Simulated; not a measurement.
YbSn3, 4 atoms in the cell. It takes space group Pm-3m (No. 221, cubic). The conventional cell has a = 4.861 Å, b = 4.861 Å, c = 4.861 Å, α = 90.00°, β = 90.00°, γ = 90.00°. Yb (site symmetry m-3m) is surrounded by 12 Sn at 3.44 Å. Around Sn (site symmetry 4/mmm) lie 4 Yb at 3.44 Å and 8 Sn at 3.44 Å. 

- Program: an electronic-structure code
- Task: band structure
- Functional: PBEsol
- Potentials or basis: all-electron LAPW, scalar-relativistic
- Cutoff: 177 eV (chosen from the basis error)
- Basis error allowed: 0.002 eV/atom
- k mesh: 6 × 6 × 6
- Occupations: fermi-dirac, width 0.05 eV
- Spin: collinear spin, ferromagnetic start
- Starting moments: [1.0, 0.0, 0.0, 0.0] μB

Potentials or basis: all-electron LAPW, scalar-relativistic.

Launch:

```console
$ dft run input.yaml --threads 4 --pin off --max-ram 12288MiB --backend cpu --events-out ev --progress --plain --runs-dir out
```

Hardware: 4 threads of Arm Neoverse V1, with other jobs on the host.

Task: How long does it take, and how much memory?

Result: It took 62 s on 4 threads of Arm Neoverse V1, with other jobs on the host, peak memory 0.68 GiB. Counts: scf iterations 36, plane waves 619, k points 20, bands 61.
